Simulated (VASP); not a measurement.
Runs of VASP 6.6.1 on Zr. It takes space group Im-3m (No. 229, cubic). Conventional cell: a = 3.620 Å, b = 3.620 Å, c = 3.620 Å, α = 90.00°, β = 90.00°, γ = 90.00°. Zr (site symmetry m-3m) has 8 Zr at 3.14 Å as nearest neighbours. This isn't the form of Zr at room conditions, which is hcp.

```tsv
level	pressure (GPa)
MS2	-4.4
M06-L	-0.8
TPSS	(a)
revTPSS	-5.5
```

Alike in all rows: task band structure; potentials or basis VASP PAW PBE potentials, release 64 (Zr_sv); no spin polarisation; cell as given; k mesh 10 × 10 × 10; cutoff (eV) 520; smearing fermi-dirac 0.05 eV.

**Question.** Estimate the missing entries.

**Answer.** (a) -4.8.

Caveats: the PAW data sets were made with another functional, which shifts forces and pressure a little.

Timing: 4 timed runs behind this needed 35 to 45 s of wall time each, on one MPI rank of Intel Xeon 6975P-C (Granite Rapids). The hosts were shared, so the times are rough.
